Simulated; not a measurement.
The system is VSe2.

```xyz
3
Lattice="3.3550 0.0000 0.0000 -1.6775 2.9055 0.0000 0.0000 0.0000 6.1340" Properties=species:S:1:pos:R:3 pbc="T T T"
Se    1.6775    0.9685    4.6005
Se    0.0000    1.9370    1.5335
V     0.0000    0.0000    0.0000
```

| Item | Value |
| --- | --- |
| Program | unnamed code |
| Task | relaxation of cell and atoms |
| Functional | LDA |
| Potentials or basis | built-in PAW |
| Cutoff | 420 eV (not typed: the program's choice for these potentials) |
| k mesh | 9 × 9 × 5 |
| Occupations | fermi-dirac, width 0.05 eV |
| Spin | collinear spin, ferromagnetic start |
| Starting moments | [0.0, 0.0, 2.0] μB |

At the start: volume 19.93 Å³/atom.

Q: Where does the relaxation end?

A: It ends after 7 steps and the volume is 18.19 Å³/atom (-8.8 %); space group P-3m1 (No. 164, to 0.05 Å); moment 0.00 μB per cell.

Step by step:
```tsv
step	energy change (eV)	largest force (eV/Å)	volume (Å³)
1	0.0000	0.0855	59.79
2	-0.0445	0.4760	52.78
3	-0.0832	0.0157	55.53
4	-0.0854	0.0211	54.87
5	-0.0856	0.0489	54.54
6	-0.0858	0.0007	54.56
7	-0.0847	0.0006	54.56
```

Final structure:
```cif
data_structure
_symmetry_space_group_name_H-M 'P 1'
_symmetry_Int_Tables_number 1
_cell_length_a 3.2516
_cell_length_b 3.2516
_cell_length_c 5.9588
_cell_angle_alpha 90.000
_cell_angle_beta 90.000
_cell_angle_gamma 120.000
_cell_volume 54.56
loop_
_atom_site_label
_atom_site_type_symbol
_atom_site_fract_x
_atom_site_fract_y
_atom_site_fract_z
_atom_site_occupancy
Se1 Se 0.66667 0.33333 0.73884 1
Se2 Se 0.33333 0.66667 0.26116 1
V1 V 0.00000 0.00000 0.00000 1
```

Caveat: the plane-wave basis is chosen anew once the cell has moved, so the energies of steps on either side of that aren't comparable; the PAW data sets come from PBE, with cores solved anew for the run's functional, which leaves a small shift of forces and pressure; the starting moments weren't kept.

Run time: a run of the LDA cell relaxation behind this (3 atoms in its input) took 44 s (wall time) on 2 threads of Arm Neoverse V2, with a peak memory of 0.38 GiB. The command was `dft run input.yaml --threads 2 --pin off --max-ram 5632MiB --backend cpu --events-out ev --progress --plain --runs-dir out`. The host was shared with other jobs. The program was a development build.
